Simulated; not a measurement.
A 5-atom cell of KO3I started from a crystallographic database, relaxed with r2SCAN. The symmetry is R3m (No. 160, trigonal); a = 6.239 Å, c = 7.950 Å in the conventional setting, 17.87 Å³ an atom. K is surrounded by 9 O at 2.94–3.17 Å; I is surrounded by 3 O at 1.82 Å; O is surrounded by 1 I at 1.82 Å and 3 K at 2.94–3.17 Å.

```cif
data_structure
_symmetry_space_group_name_H-M 'P 1'
_symmetry_Int_Tables_number 1
_cell_length_a 4.4720
_cell_length_b 4.4720
_cell_length_c 4.4720
_cell_angle_alpha 88.468
_cell_angle_beta 88.468
_cell_angle_gamma 88.468
_cell_volume 89.34
loop_
_atom_site_label
_atom_site_type_symbol
_atom_site_fract_x
_atom_site_fract_y
_atom_site_fract_z
_atom_site_occupancy
K1 K 0.00236 0.00236 0.00236 1
I1 I 0.50663 0.50663 0.50663 1
O1 O 0.54703 0.10185 0.54703 1
O2 O 0.54703 0.54703 0.10185 1
O3 O 0.10185 0.54703 0.54703 1
```

The questions ask for values computed with a PAW code on this geometry. Calculated for a static, non-magnetic cell.

Given (6×6×6 mesh): r2SCAN gives a direct gap of 2.93 eV at T.

(1) How does the gap change from r2SCAN to HSE06 (4×4×4)?

(2) How does the gap change from r2SCAN to DDH-PBE0 (4×4×4)?

(3) What are ε∞ and the Born charges with r2SCAN?

Answers

(1) The HSE06 gap is direct at T: 3.64 eV. The gap differs by +0.71 eV from r2SCAN's.

(2) The DDH-PBE0 gap is direct at T: 4.55 eV. The share of exact exchange is 0.276. The gap differs by +1.62 eV from r2SCAN's.

(3) ε∞: 3.58 along x and y, 3.08 along z. Born charges, averaged over directions: K +1.23, I +3.76, O -1.66 e.

Spin-orbit coupling is left out, which matters wherever the heavy atoms make up the band edges.

The meshes of the hybrids are coarse, so their gaps aren't converged to the digits shown.

Timing: 8 timed runs behind this (inputs of 5 atoms) took 5.8 s to 2.1 min of wall time each (median 42 s), on 2 threads of AMD EPYC 7R13 (Zen 3), plus one NVIDIA H100 GPU for 2 of the runs. For example: PBE band structure, 5.8 s on 2 threads; r2SCAN single point, 8.6 s on 2 threads; PBE relaxation, 29 s on 2 threads; r2SCAN relaxation, 37 s on 2 threads; HSE06 single point, 47 s on one NVIDIA H100 GPU, with 2 threads. This isn't a like-for-like benchmark. The hosts were shared, and the program was a development build.
